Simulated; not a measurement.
# ZrO2: the effect of Hubbard term

The system is ZrO2.

```
CELL_PARAMETERS angstrom
5.42060 0.00000 0.00000
-1.93807 5.06841 0.00000
-1.70992 -2.48582 4.88659
ATOMIC_POSITIONS crystal
Zr 0.50000 0.00000 0.00000
Zr 0.68254 0.81711 0.49966
Zr 0.31746 0.18289 0.50034
O 0.32644 0.82661 0.23045
O 0.87397 0.03165 0.28554
O 0.46460 0.62533 0.71211
O 0.12603 0.96835 0.71446
O 0.53540 0.37467 0.28789
O 0.67356 0.17339 0.76955
```

The cell comes from a database or a generator and needn't be the stable form of this composition.

Alike in all runs:

* Program: an electronic-structure code
* Task: density of states
* Functional: r2SCAN
* Potentials or basis: built-in PAW
* Cutoff: 500 eV (not typed: the program's choice for these potentials)
* k mesh: 5 × 5 × 5
* Occupations: fermi-dirac, width 0.05 eV
* Spin: no spin polarisation
* Hubbard projectors: ortho-atomic (the default)
* Double counting: fll (the default)

| Hubbard term | gap on the mesh (eV) | pressure (GPa) | largest force (eV/Å) |
| --- | --- | --- | --- |
| Zr d U = 5 eV | 5.64 | 4.6 | 0.15 |
| Zr d U = 6 eV | 5.68 | 5.7 | 0.20 |
| Zr d U = 8 eV | ? | ? | ? |

Question: What does the run with Hubbard term Zr d U = 8 eV give?

Answer: gap on the mesh 5.67 eV; pressure 8.0 GPa; largest force 0.29 eV/Å.

Caveats: odd divisions of the mesh miss points on the zone boundary, where band edges often lie, so the gap on the mesh can be too wide; the PAW data sets come from PBE, with cores solved anew for the run's functional, which leaves a small shift of forces and pressure; the density of states is complete only up to the lowest level of the last band computed.

A k mesh can miss the band edges.

Timing: 3 timed runs behind this (inputs of 9 atoms) took 64 to 65 s of wall time each, on 4 threads of Arm Neoverse N1. Launch command: `dft run input.yaml --threads 4 --pin off --max-ram 11264MiB --backend cpu --events-out ev --progress --plain --runs-dir out`. The hosts were shared, so the times are rough. The program was a development build.
